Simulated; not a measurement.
# Mg₃Zn: what symmetry allows forces and stress to be

```
Mg Zn
1.0
    -2.14724    2.14724    4.28482
     2.14724   -2.14724    4.28482
     2.14724    2.14724   -4.28482
Mg Zn
3 1
Direct
  0.50000 0.50000 0.00000
  0.27626 0.77626 0.50000
  0.75000 0.25000 0.50000
  0.00000 0.00000 0.00000
```

All numbers below come from DFT PBE, scalar-relativistic, plane waves, PAW.

Settings: cutoff 420 eV, Γ-centred mesh 12×12×12 on the computed 4-atom cell, Gaussian smearing of 0.10 eV; no spin polarisation.

This distorted cell has space group Imm2, with 4 operations.

Problem. Without a calculation: in which directions can each atom feel a force?

Solution. A force must be left unchanged by every operation that keeps its atom in place, so it lies in the space that those operations leave fixed. Atoms that the group maps onto each other feel forces of one size.
```csv
atom,site symmetry,operations at the site,equivalent to atom,allowed force (Cartesian)
Mg1,mm2,4,1,"along (0.00, 0.00, 1.00)"
Mg2,mm2,4,2,"along (0.00, 0.00, 1.00)"
Mg3,mm2,4,3,"along (0.00, 0.00, 1.00)"
Zn4,mm2,4,4,"along (0.00, 0.00, 1.00)"
```

That leaves 4 independent force components of 12, tied by 1 condition that the forces sum to zero, so 3 remain. A relaxation in this cell that keeps the symmetry moves the atoms in these directions alone.

Problem. And the stress tensor?

Solution. It must be invariant under the point group, which leaves 3 independent components: yz, xz, xy vanish.

Problem. Do the computed values obey this?

Solution. Yes. Forces (eV/Å):
```
Mg1  0.000  0.000  0.505
Mg2  0.000  0.000 -0.651
Mg3  0.000  0.000 -0.047
Zn4  0.000  0.000  0.193
```

Stress (GPa, compression positive, xx yy zz yz xz xy): 2.91 0.96 2.13 0.00 0.00 0.00. The program imposes the same operations on density, forces and stress, so this confirms the analysis and is no independent test of the calculation.

The PBE single point behind this (4 atoms in its input) took 24 s of wall time on one thread (processor not recorded). Command: `dft run input.yaml --threads 1 --pin off --max-ram 1331MiB --backend cpu --events-out ev --progress --plain --runs-dir out`. The program was a development build.
